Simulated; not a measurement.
The elements of this relaxed crystal are hidden behind letters.

```
lattice vectors (Å)
   3.0571    0.0000    0.0000
   0.0000    3.0571    0.0000
   0.0000    0.0000    3.0571
fractional positions
X 0.0000 0.0000 0.0000
Z 0.5000 0.5000 0.5000
```

Computed with DFT PBE, scalar-relativistic, plane waves, PAW. Plane waves to 420 eV, an 18×18×18 mesh through Γ for the 2-atom cell and 0.10 eV Gaussian smearing; no spin polarisation.

```
Space group                                 : Pm-3m (No. 221)
Conventional cell                           : a = 3.057 Å
Volume per atom                             : 14.29 Å³
Density                                     : 15.22 g/cm³
Formation energy                            : −0.36 eV/atom
Gap on the 18×18×18 mesh of the 2-atom cell : 0 eV (a metal)
```

Energies are uncorrected and count from the elements' standard states at the same level.

**Question.** X is a p-block element of period 4 and Z is a d-block element of period 6. Which elements are they?

**Answer.** X = Ga, Z = Ir, so the formula is GaIr, here in the caesium chloride type. Density times volume gives a mean mass of 15.22 × 14.29/1.6605 = 131.0 u per atom, and this set has 131.0 u. Among the elements that the hints allow, noble gases aside, only these give it. Ga is surrounded by 8 Ir at 2.65 Å and 6 Ga at 3.06 Å; around Ir lie 8 Ga at 2.65 Å and 6 Ir at 3.06 Å.

Spin–orbit coupling, which can matter for Ir, is left out. A structure relaxed within its symmetry needn't be a true minimum.

Wall times with 2 atoms in the input, where recorded: PBE single point (2 runs), 0.92 to 3 s each; PBE cell relaxation (2 runs), 4.8 to 16 s each. They ran on one thread of Arm Neoverse V1. Launch command: `dft run input.yaml --threads 1 --pin off --max-ram 2560MiB --backend cpu --events-out ev --progress --plain --runs-dir out`. Each time covers all that its run computed. The hosts were shared with other jobs. The program was a development build.
